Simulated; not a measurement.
A plane-wave DFT run (scalar-relativistic PAW potentials unless the input names others): input and command.

```yaml
crystal:
  lattice:
    - [4.4015222184, 0.0, 0.0]
    - [0.0, 4.4015222184, 0.0]
    - [0.0, 0.0, 6.2224365142]
  atoms:
    - { symbol: Sn, position: [0.5, 0.5, 0.5] }
    - { symbol: Te, position: [0.0, 0.0, 0.5] }
    - { symbol: Te, position: [0.5, 0.5, 0.0] }
    - { symbol: Pb, position: [0.0, 0.0, 0.0] }
basis:
  ecutwfc: 420
kpoints:
  mp_grid: { grid: [8, 8, 6] }
hamiltonian:
  xc: pbe
scf:
  occupations: { method: gaussian, width: 0.01 }
  max_iter: 100
output:
  forces: true
  eigenvalues: true
  stress: true
total_charge: 0.5
```

```bash
dft run input.yaml --threads 1 --pin off --max-ram 2560MiB --backend cpu --events-out ev --progress --plain --runs-dir out
```

Abridged log:
```
Pseudopotentials: kind: paw
Pseudopotential: Sn, paw, valence charge 14, recommended cutoff 420 eV (normal)
Pseudopotential: Te, paw, valence charge 16, recommended cutoff 420 eV (normal)
Pseudopotential: Pb, paw, valence charge 14, recommended cutoff 420 eV (normal)
Functional definition: PBE
Crystal: 4 atoms, lattice volume = 120.550 Å³
Basis set: ecut = 420 eV, 2405 PW (Γ), exchange–correlation on 60×60×90 points (8 copies of the dense FFT grid, shifted against one another)
Bands: 36, of which v1, the nominal top of the filled ones, is band 30 counted from 1 (29 counted from 0)
Symmetry: 16 space group operations
Space group: P4/mmm (ITA 123), of the structure as read, at distance tolerance 4.9e-5 Å
k-points: 60 of 384
Initial density: superposition of atomic densities (neutral atoms scaled as one to the charged cell's electrons: chi_scale 0, normalization atom), corrected by the library's trained network
Initial wavefunctions: pseudopotential atomic-orbital guess
Functional: x = pbe(κ = 0.804, μ = 0.21951497), c = pbe(β = 0.06672455)
SCF iter   1: F=—  HF=-31896.848510 eV  |F-HF|=—  |Δ(HF+E_count)|=         —  Δρ=1.87e-2  dr2=4.29e-1  ethr=1.77e-3  ⟨swp⟩=8.6  Hψ=9815  notcnv=0
SCF iter   2: F=—  HF=-31896.687709 eV  |F-HF|=—  |Δ(HF+E_count)|=   1.61e-1  Δρ=8.82e-3  dr2=1.14e-1  ethr=7.20e-4  ⟨swp⟩=3.0  Hψ=4691  notcnv=0  defer=107
SCF iter   3: F=—  HF=-31896.628786 eV  |F-HF|=—  |Δ(HF+E_count)|=   5.89e-2  Δρ=1.84e-3  dr2=6.18e-3  ethr=1.91e-4  ⟨swp⟩=4.0  Hψ=4317  notcnv=0  defer=107
SCF iter   4: F=—  HF=-31896.626087 eV  |F-HF|=—  |Δ(HF+E_count)|=   2.70e-3  Δρ=3.77e-4  dr2=1.88e-4  ethr=1.04e-5  ⟨swp⟩=3.1  Hψ=3803  notcnv=0  defer=107
SCF iter   5: F=—  HF=-31896.626094 eV  |F-HF|=—  |Δ(HF+E_count)|=   7.06e-6  Δρ=1.16e-4  dr2=2.51e-5  ethr=3.16e-7  ⟨swp⟩=2.0  Hψ=3481  notcnv=0  defer=107
SCF iter   6: F=—  HF=-31896.626056 eV  |F-HF|=—  |Δ(HF+E_count)|=   3.88e-5  Δρ=3.84e-5  dr2=2.03e-6  ethr=4.22e-8  ⟨swp⟩=2.2  Hψ=3543  notcnv=0  defer=107
SCF iter   7: F=-31896.626057 eV  HF=-31896.626057 eV  |F-HF|=8.45e-8  |Δ(HF+E_count)|=   8.52e-7  Δρ=7.78e-6  dr2=8.58e-8  ethr=1.68e-10  ⟨swp⟩=10.1  Hψ=11992  notcnv=0
SCF 1 converged in 7 iterations: F = -31896.626057 eV  dr2 = 8.58e-8
SCF converged after 7 iterations
Free energy (F): -31896.626057 eV
Harris-Foulkes:  -31896.626057 eV  (|F-HF|=8.45e-8)
Internal energy: -31896.625958 eV  (E = F + TS)
E sigma→0 (E₀):  -31896.626007 eV
Entropy (-TS):   -0.000099 eV (-0.025 meV/atom)
Fermi energy:    9.812234 eV
--- Forces (eV/Å), atoms counted from 1 ---
  atom   1  Sn     0.00000000     0.00000000     0.00000000
  atom   2  Te     0.00000000     0.00000000     0.00000000
  atom   3  Te     0.00000000     0.00000000     0.00000000
  atom   4  Pb     0.00000000     0.00000000     0.00000000
--- Stress (GPa, compression-positive) ---
        5.775521       0.000000       0.000000
        0.000000       5.775521       0.000000
        0.000000       0.000000       5.015011
  P = ⅓ Tr σ = 5.5220 GPa (55.220 kbar)
```

**Question.** What should be changed?

**Answer.** The fault is a net charge on a solid that should be neutral, 0.5 electrons a cell too few, offset by a uniform background, so that energy and pressure hang on that convention (total_charge: not typed → 0.5, the first being the value of the sound run). Setting it back cures it. The run converged all the same, with a total energy on another zero, pressure 5.52 GPa (with the neutralising background of the charged cell), largest force 0.000 eV/Å, no gap on the mesh, so convergence alone doesn't show that an input is right. A reference run on usual settings, whose relaxation ended at this geometry, converged, and the end of its own relaxation has pressure 6.68 GPa, largest force 0.000 eV/Å, gap on the mesh 0.04 eV (its cell was held, or driven to that pressure on purpose).

Time: 18 s on 1 thread of Intel(R) Xeon(R) Platinum 8488C (Sapphire Rapids) (shared host), peak memory 0.55 GiB.